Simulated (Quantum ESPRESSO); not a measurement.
The system is LiPt.

```
CELL_PARAMETERS angstrom
2.72800 0.00000 0.00000
-1.36400 2.36252 0.00000
0.00000 0.00000 4.22600
ATOMIC_POSITIONS crystal
Pt 0.66667 0.33333 0.00000
Li 0.00000 0.00000 0.50000
```

* Program: Quantum ESPRESSO 7.5
* Task: single point
* Functional: PBE
* Potentials or basis: SSSP 1.3 efficiency PBE
* Cutoff: 748 eV
* Density cutoff: 5987 eV
* k mesh: 11 × 11 × 6
* Occupations: fermi-dirac, width 0.05 eV
* Spin: no spin polarisation

On this cell: pressure 3.8 GPa; largest force under 0.003 eV/Å; band gap on the k mesh none (metal or under the smearing width).

The same run follows on a disturbed copy (atoms moved at random, drawn with an rms of 0.05 Å):

```
Pt Li
1.0
     2.72800    0.00000    0.00000
    -1.36400    2.36252    0.00000
     0.00000    0.00000    4.22600
Pt Li
1 1
Cartesian
  1.3906 0.7776 0.0432
  0.0079 -0.0261 2.0582
```

Q: What does the disturbed cell give?

A: The energy (extrapolated to zero smearing) moves by +10.8 meV/atom; pressure 4.3 GPa; largest force 0.440 eV/Å; band gap on the k mesh none (metal or under the smearing width).

Forces in eV/Å, atoms in the order of the input:
```
Pt  -0.017 -0.015 -0.440
Li   0.017  0.015  0.440
```

Stress tensor (GPa, compression positive):
```
 5.75 -0.11  0.06
-0.11  5.95  0.05
 0.06  0.05  1.05
```

Time and hardware: of two timed runs behind this (PBE single point; inputs of 2 atoms), the shorter needed 27 s of wall time and the longer 1.8 min, on one thread of Intel Xeon Platinum 8375C (Ice Lake). Launch command of the longer: `OMP_NUM_THREADS=1 pw.x -in pw.in > pw.out`. The hosts were shared with other jobs.
